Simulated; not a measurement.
Wanted: the native input for a run.

```
Task                : density of states
Functional          : r2SCAN
Potentials or basis : built-in PAW
Cutoff              : 500 eV (not typed: the program's choice for these potentials)
k mesh              : 5 × 5 × 5
Occupations         : fermi-dirac, width 0.05 eV
Spin                : no spin polarisation
Hubbard terms       : Ir d U = 5 eV, Th f U = 5 eV
Hubbard projectors  : ortho-atomic (the default)
Double counting     : fll (the default)
```

The system is ThIr2.

```
Th Ir
1.0
     0.00000    3.82100    3.82100
     3.82100    0.00000    3.82100
     3.82100    3.82100    0.00000
Th Ir
2 4
Direct
  0.75000 0.75000 0.75000
  0.50000 0.50000 0.50000
  0.12500 0.62500 0.12500
  0.12500 0.12500 0.62500
  0.62500 0.12500 0.12500
  0.12500 0.12500 0.12500
```

The input as run:

input.yaml

```yaml
crystal:
  lattice:
    - [0.0, 3.821, 3.821]
    - [3.821, 0.0, 3.821]
    - [3.821, 3.821, 0.0]
  atoms:
    - { symbol: Th, position: [0.75, 0.75, 0.75] }
    - { symbol: Th, position: [0.5, 0.5, 0.5] }
    - { symbol: Ir, position: [0.125, 0.625, 0.125] }
    - { symbol: Ir, position: [0.125, 0.125, 0.625] }
    - { symbol: Ir, position: [0.625, 0.125, 0.125] }
    - { symbol: Ir, position: [0.125, 0.125, 0.125] }
hamiltonian:
  xc: r2scan
  pseudopotentials: { kind: paw }
  hubbard:
    sites:
      - { species: Ir, l: d, u_eff: 5.0 }
      - { species: Th, l: f, u_eff: 5.0 }
kpoints:
  mp_grid: { grid: [5, 5, 5] }
scf:
  occupations: { method: fermi_dirac, width: 0.05 }
  n_extra_bands: 15
output:
  forces: true
  stress: true
  eigenvalues: true
  dos: { projected: false, de: 0.05, nscf_kmesh: { grid: [8, 8, 8] } }
```

Potentials or basis: built-in PAW.

Command:

```sh
$ dft run input.yaml --threads 2 --pin off --max-ram 5632MiB --backend cpu --events-out ev --progress --plain --runs-dir out
```

It gave:

```json
{
  "Pressure": "9.8 GPa",
  "Band gap on the k mesh": "none (metal or under the smearing width)",
  "Density of states at the Fermi level": "4.73 states/eV per cell"
}
```

Caveat: the magnetic or orbital state may not be the lowest; spin-orbit coupling is left out, which moves the levels of the heavy elements; U without spin polarisation on a metal has little footing; the PAW data sets come from PBE, with cores solved anew for the run's functional, which leaves a small shift of forces and pressure; the U is typed as a test and isn't derived for this compound.

Wall time 13 s on 2 threads of Arm Neoverse V1 (shared host), peak memory 0.79 GiB.
